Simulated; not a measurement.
# CrClO (Pmmn): notebook, part 2 of 2

Earlier steps stand in the parts before.

### Step 3. Band structure, PBEsol+U, collinear spin, ferromagnetic start

File input.yaml:

```yaml
crystal:
  lattice:
    - [3.19007562, 0.0, 0.0]
    - [0.0, 3.86656054, 0.0]
    - [0.0, 0.0, 7.95246044]
  atoms:
    - { symbol: Cr, position: [0.5, 0.5, 0.89395968], spin: 3.0 }
    - { symbol: Cr, position: [0.0, 0.0, 0.10604032], spin: 3.0 }
    - { symbol: Cl, position: [0.5, 0.0, 0.31857806] }
    - { symbol: Cl, position: [0.0, 0.5, 0.68142194] }
    - { symbol: O, position: [0.0, 0.5, 0.0521821] }
    - { symbol: O, position: [0.5, 0.0, 0.9478179] }
hamiltonian:
  xc: pbesol
  pseudopotentials: { kind: paw }
  hubbard: { sites: [{ species: Cr, l: d, u_eff: 3.0 }] }
magnetization:
  spin_polarized: true
kpoints:
  mp_grid: { grid: [8, 7, 4] }
  band_path:
    path:
      - [[0.0, 0.0, 0.0], [0.5, 0.0, 0.0], [0.5, 0.5, 0.0], [0.0, 0.5, 0.0], [0.0, 0.0, 0.0], [0.0, 0.0, 0.5], [0.5, 0.0, 0.5], [0.5, 0.5, 0.5], [0.0, 0.5, 0.5], [0.0, 0.0, 0.5]]
      - [[0.0, 0.5, 0.0], [0.0, 0.5, 0.5]]
      - [[0.5, 0.0, 0.5], [0.5, 0.0, 0.0]]
      - [[0.5, 0.5, 0.0], [0.5, 0.5, 0.5]]
    npoints: 14
scf:
  occupations: { method: fermi_dirac, width: 0.05 }
  n_extra_bands: 15
output:
  forces: true
  stress: true
  eigenvalues: true
  fatbands: false
```

Potentials or basis: built-in PAW.

Run with:

```bash
$ dft run input.yaml --threads 2 --pin off --max-ram 5632MiB --backend cpu --events-out ev --progress --plain --runs-dir out
```

Run time: 64 s. Hardware: 2 threads of Intel Xeon Platinum 8259CL at 2.50GHz (Skylake/Cascade Lake), shared host; peak memory 1.1 GiB.

The run converged. Its results:

* Free energy: -9942.5118 eV
* Pressure: -0.3 GPa
* Largest force: 0.075 eV/Å
* Band gap on the k mesh: 1.46 eV, indirect (least direct gap 1.59 eV)
* Band gap along the path: 1.43 eV, indirect (least direct gap 1.59 eV)
* Net moment: 6.00 μB per cell
* Absolute moment: 6.49 μB per cell
* Site moments: Cr +2.48; Cl -0.03; O -0.05 μB

Forces in eV/Å, atoms in the order of the input:
```
Cr   0.000  0.000  0.017
Cr   0.000  0.000 -0.017
Cl   0.000  0.000 -0.050
Cl   0.000  0.000  0.050
O    0.000  0.000 -0.075
O    0.000  0.000  0.075
```

Stress tensor (GPa, compression positive):
```
-0.46  0.00  0.00
 0.00 -0.17  0.00
 0.00  0.00 -0.34
```

Levels at the corners of the path, in eV from the valence-band top:
Spin up:
| point | band 27 | band 28 | band 29 | band 30 | band 31 | band 32 | band 33 | band 34 |
| --- | --- | --- | --- | --- | --- | --- | --- | --- |
| Γ | -1.38 | -1.18 | -0.45 | -0.14 | 1.67 | 2.15 | 2.48 | 2.48 |
| X | -1.34 | -1.34 | -0.68 | -0.68 | 1.67 | 1.67 | 2.30 | 2.30 |
| S | -1.54 | -1.54 | -0.76 | -0.76 | 2.32 | 2.32 | 3.25 | 3.25 |
| Y | -0.98 | -0.98 | -0.58 | -0.58 | 2.63 | 2.63 | 2.87 | 2.87 |
| Γ | -1.38 | -1.18 | -0.45 | -0.14 | 1.67 | 2.15 | 2.48 | 2.48 |
| Z | -1.45 | -1.22 | -0.61 | 0.00 | 1.59 | 2.21 | 2.41 | 2.57 |
| U | -1.36 | -1.36 | -0.67 | -0.67 | 1.61 | 1.61 | 2.42 | 2.42 |
| R | -1.55 | -1.55 | -0.80 | -0.80 | 2.29 | 2.29 | 3.23 | 3.23 |
| T | -0.98 | -0.98 | -0.66 | -0.66 | 2.62 | 2.62 | 2.77 | 2.77 |
| Z | -1.45 | -1.22 | -0.61 | 0.00 | 1.59 | 2.21 | 2.41 | 2.57 |
| Y | -0.98 | -0.98 | -0.58 | -0.58 | 2.63 | 2.63 | 2.87 | 2.87 |
| T | -0.98 | -0.98 | -0.66 | -0.66 | 2.62 | 2.62 | 2.77 | 2.77 |
| U | -1.36 | -1.36 | -0.67 | -0.67 | 1.61 | 1.61 | 2.42 | 2.42 |
| X | -1.34 | -1.34 | -0.68 | -0.68 | 1.67 | 1.67 | 2.30 | 2.30 |
| S | -1.54 | -1.54 | -0.76 | -0.76 | 2.32 | 2.32 | 3.25 | 3.25 |
| R | -1.55 | -1.55 | -0.80 | -0.80 | 2.29 | 2.29 | 3.23 | 3.23 |
Spin down:
```csv
point,band 22,band 23,band 24,band 25,band 26,band 27
Γ,-1.83,-1.83,-1.39,2.88,2.91,3.14
X,-2.72,-1.51,-1.51,3.21,3.21,3.54
S,-2.88,-2.12,-2.12,3.44,3.44,3.73
Y,-2.28,-1.74,-1.74,2.92,2.92,3.68
Γ,-1.83,-1.83,-1.39,2.88,2.91,3.14
Z,-1.88,-1.85,-1.48,2.91,2.91,3.16
U,-2.73,-1.52,-1.52,3.23,3.23,3.55
R,-2.92,-2.06,-2.06,3.39,3.39,3.74
T,-1.74,-1.74,-1.74,2.91,2.91,3.67
Z,-1.88,-1.85,-1.48,2.91,2.91,3.16
Y,-2.28,-1.74,-1.74,2.92,2.92,3.68
T,-1.74,-1.74,-1.74,2.91,2.91,3.67
U,-2.73,-1.52,-1.52,3.23,3.23,3.55
X,-2.72,-1.51,-1.51,3.21,3.21,3.54
S,-2.88,-2.12,-2.12,3.44,3.44,3.73
R,-2.92,-2.06,-2.06,3.39,3.39,3.74
```

Eigenvalues of the final occupation matrices:
```csv
site,spin,trace,eigenvalues
site 1,1,3.70,0.36 0.39 0.98 0.99 0.99
site 1,2,0.71,0.08 0.08 0.09 0.22 0.24
site 2,1,3.70,0.36 0.39 0.98 0.99 0.99
site 2,2,0.71,0.08 0.08 0.09 0.22 0.24
```

Caveat: the magnetic or orbital state may not be the lowest; the pressure holds a Pulay correction of +0.3 GPa for the finite cutoff; this functional lacks dispersion, which binds the layers, so the pressure and a relaxed spacing across them are unreliable; only a ferromagnetic start was run, and an antiferromagnetic order may lie lower in energy; the PAW data sets come from PBE, with cores solved anew for the run's functional, which leaves a small shift of forces and pressure. The state reached can hang on the start; a lower one may exist.

### Step 4. Band structure, PBEsol+U, collinear spin, ferromagnetic start

input.yaml, as its differences from that of step 3:

```diff
@@ -15,3 +15,3 @@
   pseudopotentials: { kind: paw }
-  hubbard: { sites: [{ species: Cr, l: d, u_eff: 3.0 }] }
+  hubbard: { sites: [{ species: Cr, l: d, u_eff: 4.0 }] }
 magnetization:
@@ -34,2 +34,2 @@
   eigenvalues: true
-  fatbands: false
+  fatbands: true
```

Potentials or basis: built-in PAW.

Run with:

```bash
$ dft run input.yaml --threads 2 --pin off --max-ram 5632MiB --backend cpu --events-out ev --progress --plain --runs-dir out
```

Log:

```text
Warning: RAYON_NUM_THREADS=2 ignored (pool sized by the plan → 2); use --threads N
Cr: projections on atomic orbitals take those of the free atom [Ne] 3s2 3p6 3d5 4s1, of charge +0.00 (hamiltonian.pseudopotentials.projection_atoms); the dataset's partial waves leave at most 7.0e-7 of an orbital's norm unspanned inside its sphere
Cl: projections on atomic orbitals take those of the free atom [Ne] 3s2 3p5, of charge +0.00 (hamiltonian.pseudopotentials.projection_atoms); the dataset's partial waves leave at most 2.1e-7 of an orbital's norm unspanned inside its sphere
O: projections on atomic orbitals take those of the free atom [He] 2s2 2p4, of charge +0.00 (hamiltonian.pseudopotentials.projection_atoms); the dataset's partial waves leave at most 1.9e-8 of an orbital's norm unspanned inside its sphere
scf.n_extra_bands = 15 over 27 filled bands (N_el = 54.0): the run solves 42 bands
[... 8 set-up lines as earlier in the session ...]
Crystal: 6 atoms, lattice volume = 98.091 Å³
Basis set: ecut = 420 eV, 1949 PW (Γ), exchange–correlation on 48×54×108 points (8 copies of the dense FFT grid, shifted against one another)
Bands: 42, of which v1, the nominal top of the filled ones, is band 27 counted from 1 (26 counted from 0)
[... 2 set-up lines as earlier in the session ...]
Magnetic group: BNS 59.405 (UNI 503), of the structure as read, at distance tolerance 4.6e-5 Å
k-points: 60 of 224
[... 11 set-up lines as earlier in the session ...]
Starting moments: Σ|m| = 6 μB on 2 of 6 sites
[... 2 set-up lines as earlier in the session ...]
SCF iter   1: F=—  HF=-9942.788394 eV  |F-HF|=—  |Δ(HF+E_count)|=         —  Δρ=8.43e-2 (↑8.43e-2 ↓4.00e-2)  dr2=4.61e1  dr2_m=9.23e-1  M=6.000 μB ∫|m|=8.261 μB  β_m=1.00  ethr=3.10e-3  ⟨swp⟩=6.3  Hψ=21639  notcnv=0  defer=31
preconditioner: auto → Kerker (q_TF=auto, 2.470 Å⁻¹)  [metal: Δε(μ)=0.075 eV  Ē_g=13.007 eV  σ=0.050 eV  W_gap=0.35  n_scr=22 (ndim 8)  ℏωp=23.1 eV  f_vac=0.118  D(μ)=0.86/eV (n_scr^D=2)]
spin=Collinear: Kerker preconditioning applied to the charge; magnetization (m = ρ↑ − ρ↓) channel mixes plain (no charge-response kernel on spin).
[... 18 lines left out ...]
iter 18 met the thresholds in force, and the SCF goes on: an eigenvalue changes by 0.92 meV, over its tolerance of 0.50 meV (output.eigenvalues, Limitations)
SCF iter  18: F=-9941.429558 eV  HF=-9941.429558 eV  |F-HF|=3.11e-8  |Δ(HF+E_count)|=   9.93e-9  Δρ=3.97e-6 (↑3.97e-6 ↓2.07e-6)  dr2=9.07e-8  dr2_m=1.67e-9  M=6.000 μB ∫|m|=6.610 μB  β_m=0.99  ethr=1.85e-10  ⟨swp⟩=10.8  Hψ=25055  notcnv=0
SCF iter  19: F=-9941.429558 eV  HF=-9941.429558 eV  |F-HF|=9.11e-10  |Δ(HF+E_count)|=   1.32e-8  Δρ=8.88e-7 (↑8.88e-7 ↓7.93e-7)  dr2=7.56e-9  dr2_m=1.59e-10  M=6.000 μB ∫|m|=6.610 μB  ethr=1.68e-10  ⟨swp⟩=2.2  Hψ=13854  notcnv=0
SCF 1 converged in 19 iterations: F = -9941.429558 eV  dr2 = 7.56e-9
NSCF: frozen V_eff on 172 k-points
SCF converged after 19 iterations
an eigenvalue changed by more than its tolerance at an iteration that met the thresholds in force, so the SCF went on 1 time: the last check found none over its tolerance
Magnetization: 6.0000 μB (30.0000 up, 24.0000 down)
Absolute magnetization: 6.6084 μB (∫|ρ↑−ρ↓|, with the PAW one-centre terms)
Spin contamination: 0.1030 ħ² per cell (⟨S²⟩ above its minimum at these occupations)
Per-site moments (μB) at R_I (Å): [(2.505499296866121, 0.8168143815388584), (2.5054992968661223, 0.8168143815388585), (-0.04130811991148517, 0.9586445678129457), (-0.041308119911485384, 0.9586445678129462), (-0.07362702848849433, 0.8168143815388585), (-0.0736270284884944, 0.8168143815388584)]
Free energy (F): -9941.429558 eV
Harris-Foulkes:  -9941.429558 eV  (|F-HF|=9.11e-10)
Internal energy: -9941.429558 eV  (E = F + TS)
E sigma→0 (E₀):  -9941.429558 eV
Fermi energy:    6.645914 eV
--- Per-component energies (eV) ---
  E_band       = -703.303661
  E_kinetic    = 1349.675362
  E_local      = -8274.793330  (includes V_loc(G=0)·N_el)
  E_nonlocal   = 318.518082
  E_hartree    = 3616.976091
  E_xc         = -631.351001
  E_vxc        = -780.146804  (∫ρ·V_xc dr)
  E_hubbard    = 4.271057  (on-site DFT+U / exact-exchange correction)
  E_vhub       = -8.974976  (the Hubbard potential's part of the band-sum identity)
  E_paw        = -3923.334252  (= ΣΔE_a)
  E_vpaw       = -541.542539  (= ΣTr[D̂ρ^β])
  E_aug_tail   = 0.005828  (compensation charges beyond the density's cutoff)
  E_ewald      = -2401.944835
  E_core_change = 0.547439  (= ΣΔE_core)
  E_smearing   = -0.000000  (= −TS)
  E_closure    = -0.000000  (closes the sum)
  Σ components = -9941.429558   (vs F -9941.429558, Δ=0.00e0)
--- Forces (eV/Å), atoms counted from 1 ---
  atom   1  Cr    -0.00000000     0.00000000     0.00259830
  atom   2  Cr     0.00000000    -0.00000000    -0.00259830
  atom   3  Cl    -0.00000000    -0.00000000     0.02438764
  atom   4  Cl     0.00000000     0.00000000    -0.02438764
  atom   5  O      0.00000000    -0.00000000    -0.04979770
  atom   6  O     -0.00000000     0.00000000     0.04979770
  max |Σ_I F_I| component: 0.00e0 eV/Å
--- Stress (GPa, compression-positive) ---
        0.439504       0.000000      -0.000000
        0.000000       0.657191       0.000000
       -0.000000       0.000000       0.353930
  P = ⅓ Tr σ = 0.4835 GPa (4.835 kbar)
--- Band table (eV; the first three rows and the last of 120) ---
  k-point 0 ↑: bands = ["-66.7731", "-66.7570", "-38.2418", "-38.2260", "-38.2254", "-38.1852", "-38.1742", "-38.1716", "-12.9431", "-11.5197", "-8.7278", "-8.6685", "-0.7060", "-0.5172", "0.6203", "1.0684", "2.3596", "2.4117", "2.4918", "2.7861", "3.0951", "3.3104", "3.5740", "3.6792", "3.7301", "3.9101", "4.7171", "4.7377", "5.4537", "5.6992", "7.7369", "8.2286", "8.5277", "8.5338", "11.3835", "13.2190", "14.6526", "15.0855", "15.8113", "16.9582", "17.0926", "17.3860"]
  k-point 1 ↑: bands = ["-66.7732", "-66.7569", "-38.2418", "-38.2259", "-38.2254", "-38.1852", "-38.1742", "-38.1715", "-12.9425", "-11.5198", "-8.7931", "-8.5984", "-0.7060", "-0.5762", "0.6972", "1.0691", "2.3349", "2.4045", "2.4919", "2.8720", "3.1559", "3.3104", "3.5144", "3.6371", "3.7067", "3.9461", "4.6820", "4.6901", "5.3479", "5.7946", "7.6915", "8.2599", "8.4807", "8.5899", "11.7195", "13.1325", "14.3453", "15.0192", "15.7224", "16.6434", "16.8504", "17.5690"]
  k-point 2 ↑: bands = ["-66.7733", "-66.7568", "-38.2418", "-38.2259", "-38.2254", "-38.1852", "-38.1742", "-38.1715", "-12.9420", "-11.5199", "-8.8276", "-8.5590", "-0.7059", "-0.6291", "0.7674", "1.0696", "2.3124", "2.3975", "2.4919", "3.0076", "3.2205", "3.3104", "3.3851", "3.6123", "3.6774", "3.9854", "4.6434", "4.6458", "5.2742", "5.8577", "7.6548", "8.2839", "8.4624", "8.6171", "12.3728", "12.6656", "14.1374", "14.9775", "15.6181", "16.4721", "16.5806", "17.9694"]
  k-point 59 ↓: bands = ["-63.6597", "-63.6597", "-35.2912", "-35.2912", "-35.1597", "-35.1597", "-35.1010", "-35.1010", "-11.7824", "-11.7824", "-8.0849", "-8.0849", "-0.0190", "-0.0190", "1.7961", "1.7961", "2.1539", "2.1539", "2.6539", "2.6539", "3.2013", "3.2013", "4.0518", "4.0518", "9.7275", "9.7275", "10.0853", "10.0853", "10.4425", "10.4425", "10.5167", "10.5167", "11.1387", "11.1387", "14.1005", "14.1005", "15.0179", "15.0179", "16.4904", "16.4904", "17.5843", "17.5843"]
Occupation matrices written to <dir>
```

It took 80 s on 2 threads of Intel Xeon Platinum 8259CL at 2.50GHz (Skylake/Cascade Lake), shared host; peak memory 1.1 GiB.

What came out:

* Free energy: -9941.4296 eV
* Pressure: 0.5 GPa
* Largest force: 0.050 eV/Å
* Band gap on the k mesh: 1.65 eV, indirect (least direct gap 1.80 eV)
* Band gap along the path: 1.62 eV, indirect (least direct gap 1.80 eV)
* Net moment: 6.00 μB per cell
* Absolute moment: 6.61 μB per cell
* Site moments: Cr +2.51; Cl -0.04; O -0.07 μB

Forces in eV/Å, atoms in the order of the input:
```
Cr   0.000  0.000  0.003
Cr   0.000  0.000 -0.003
Cl   0.000  0.000  0.024
Cl   0.000  0.000 -0.024
O    0.000  0.000 -0.050
O    0.000  0.000  0.050
```

Eigenvalues of the final occupation matrices:
| site | spin | trace | eigenvalues |
| --- | --- | --- | --- |
| site 1 | 1 | 3.70 | 0.35 0.39 0.98 0.99 0.99 |
| site 1 | 2 | 0.68 | 0.07 0.08 0.08 0.22 0.23 |
| site 2 | 1 | 3.70 | 0.35 0.39 0.98 0.99 0.99 |
| site 2 | 2 | 0.68 | 0.07 0.08 0.08 0.22 0.23 |

Caveat: the magnetic or orbital state may not be the lowest; the pressure holds a Pulay correction of +0.3 GPa for the finite cutoff; this functional lacks dispersion, which binds the layers, so the pressure and a relaxed spacing across them are unreliable; only a ferromagnetic start was run, and an antiferromagnetic order may lie lower in energy; the PAW data sets come from PBE, with cores solved anew for the run's functional, which leaves a small shift of forces and pressure. The state reached can hang on the start; a lower one may exist.

### Step 5. Band structure, PBEsol+U, collinear spin, ferromagnetic start

input.yaml, as its differences from that of step 4:

```diff
@@ -15,3 +15,3 @@
   pseudopotentials: { kind: paw }
-  hubbard: { sites: [{ species: Cr, l: d, u_eff: 4.0 }] }
+  hubbard: { sites: [{ species: Cr, l: d, u_eff: 5.0 }] }
 magnetization:
@@ -34,2 +34,2 @@
   eigenvalues: true
-  fatbands: true
+  fatbands: false
```

Run with:

```bash
$ dft run input.yaml --threads 2 --pin off --max-ram 5632MiB --backend cpu --events-out ev --progress --plain --runs-dir out
```

Wall time 78 s (2 threads of Intel Xeon Platinum 8259CL at 2.50GHz (Skylake/Cascade Lake), shared host); peak memory 1.1 GiB.

The run converged. Its results:

```yaml
Free_energy: -9940.3757 eV
Pressure: 1.3 GPa
Largest_force: 0.102 eV/Å
Band_gap_on_the_k_mesh: 1.80 eV, indirect (least direct gap 1.96 eV)
Band_gap_along_the_path: 1.77 eV, indirect (least direct gap 1.96 eV)
Net_moment: 6.00 μB per cell
Absolute_moment: 6.73 μB per cell
Site_moments: Cr +2.53; Cl -0.05; O -0.09 μB
```

Forces on the atoms (eV/Å):
```
Cr   0.000  0.000 -0.013
Cr   0.000  0.000  0.013
Cl   0.000  0.000  0.102
Cl   0.000  0.000 -0.102
O    0.000  0.000 -0.025
O    0.000  0.000  0.025
```

Stress tensor (GPa, compression positive):
```
1.35 0.00 0.00
0.00 1.49 0.00
0.00 0.00 1.07
```

Levels at the corners of the path, in eV from the valence-band top:
Spin up:
```
point  band 26  band 27  band 28  band 29  band 30  band 31  band 32  band 33  band 34  band 35
    Γ    -1.77    -1.04    -0.95    -0.35    -0.18     2.05     2.55     2.81     2.82     5.69
    X    -2.01    -1.42    -1.42    -0.51    -0.51     2.03     2.03     2.63     2.63     8.33
    S    -2.04    -1.78    -1.78    -0.91    -0.91     2.63     2.63     3.66     3.66     7.47
    Y    -1.61    -0.93    -0.93    -0.70    -0.70     2.95     2.95     3.26     3.26     8.11
    Γ    -1.77    -1.04    -0.95    -0.35    -0.18     2.05     2.55     2.81     2.82     5.69
    Z    -1.69    -1.20    -1.02    -0.54     0.00     1.96     2.60     2.75     2.90     6.67
    U    -2.11    -1.44    -1.44    -0.50    -0.50     1.96     1.96     2.76     2.76     8.17
    R    -1.93    -1.78    -1.78    -0.96    -0.96     2.60     2.60     3.63     3.63     7.95
    T    -1.33    -0.93    -0.93    -0.77    -0.77     2.95     2.95     3.16     3.16     8.37
    Z    -1.69    -1.20    -1.02    -0.54     0.00     1.96     2.60     2.75     2.90     6.67
    Y    -1.61    -0.93    -0.93    -0.70    -0.70     2.95     2.95     3.26     3.26     8.11
    T    -1.33    -0.93    -0.93    -0.77    -0.77     2.95     2.95     3.16     3.16     8.37
    U    -2.11    -1.44    -1.44    -0.50    -0.50     1.96     1.96     2.76     2.76     8.17
    X    -2.01    -1.42    -1.42    -0.51    -0.51     2.03     2.03     2.63     2.63     8.33
    S    -2.04    -1.78    -1.78    -0.91    -0.91     2.63     2.63     3.66     3.66     7.47
    R    -1.93    -1.78    -1.78    -0.96    -0.96     2.60     2.60     3.63     3.63     7.95
```
Spin down:
```csv
point,band 20,band 21,band 22,band 23,band 24,band 25,band 26,band 27,band 28,band 29
Γ,-1.68,-1.52,-1.41,-1.38,-0.99,3.85,4.00,4.14,4.47,4.79
X,-2.52,-2.32,-2.32,-1.08,-1.08,4.19,4.19,4.32,4.32,4.74
S,-3.19,-2.41,-2.41,-1.71,-1.71,4.44,4.44,4.71,4.71,4.94
Y,-2.36,-1.86,-1.86,-1.31,-1.31,3.95,3.95,4.55,4.55,4.96
Γ,-1.68,-1.52,-1.41,-1.38,-0.99,3.85,4.00,4.14,4.47,4.79
Z,-2.01,-1.57,-1.43,-1.42,-1.08,3.88,4.00,4.17,4.44,4.83
U,-2.59,-2.30,-2.30,-1.08,-1.08,4.21,4.21,4.33,4.33,4.71
R,-3.21,-2.45,-2.45,-1.65,-1.65,4.36,4.36,4.72,4.72,5.00
T,-3.01,-1.33,-1.33,-1.31,-1.31,3.95,3.95,4.55,4.55,4.84
Z,-2.01,-1.57,-1.43,-1.42,-1.08,3.88,4.00,4.17,4.44,4.83
Y,-2.36,-1.86,-1.86,-1.31,-1.31,3.95,3.95,4.55,4.55,4.96
T,-3.01,-1.33,-1.33,-1.31,-1.31,3.95,3.95,4.55,4.55,4.84
U,-2.59,-2.30,-2.30,-1.08,-1.08,4.21,4.21,4.33,4.33,4.71
X,-2.52,-2.32,-2.32,-1.08,-1.08,4.19,4.19,4.32,4.32,4.74
S,-3.19,-2.41,-2.41,-1.71,-1.71,4.44,4.44,4.71,4.71,4.94
R,-3.21,-2.45,-2.45,-1.65,-1.65,4.36,4.36,4.72,4.72,5.00
```

Eigenvalues of the final occupation matrices:
```tsv
site	spin	trace	eigenvalues
site 1	1	3.71	0.35 0.39 0.98 0.99 0.99
site 1	2	0.64	0.07 0.07 0.07 0.21 0.22
site 2	1	3.71	0.35 0.39 0.98 0.99 0.99
site 2	2	0.64	0.07 0.07 0.07 0.21 0.22
```

Caveat: the magnetic or orbital state may not be the lowest; the pressure holds a Pulay correction of +0.3 GPa for the finite cutoff; this functional lacks dispersion, which binds the layers, so the pressure and a relaxed spacing across them are unreliable; only a ferromagnetic start was run, and an antiferromagnetic order may lie lower in energy; the PAW data sets come from PBE, with cores solved anew for the run's functional, which leaves a small shift of forces and pressure.

### Step 6. The runs side by side

```tsv
U	gap on the mesh (eV)	pressure (GPa)	moment (μB)	largest force (eV/Å)
Cr d U = 2 eV	1.21	-1.1	6.00	0.12
Cr d U = 3 eV	1.46	-0.3	6.00	0.07
Cr d U = 4 eV	1.65	0.5	6.00	0.05
Cr d U = 5 eV	1.80	1.3	6.00	0.10
```

Alike in all rows: task band structure; level PBEsol+U; potentials or basis built-in PAW; spin collinear, ferromagnetic start; cell as given; k mesh 8 × 7 × 4; cutoff (eV) 420; smearing fermi-dirac 0.05 eV.

On the cell as given the gap runs from 1.18 eV (PBEsol+U) to 1.77 eV (PBEsol+U).

Caveats: the magnetic or orbital state may not be the lowest; this functional lacks dispersion, which binds the layers, so the pressure and a relaxed spacing across them are unreliable; only a ferromagnetic start was run, and an antiferromagnetic order may lie lower in energy; the PAW data sets come from PBE, with cores solved anew for the run's functional, which leaves a small shift of forces and pressure.

Total energies depend on the potentials used, so only differences within one code and one set of settings carry meaning.
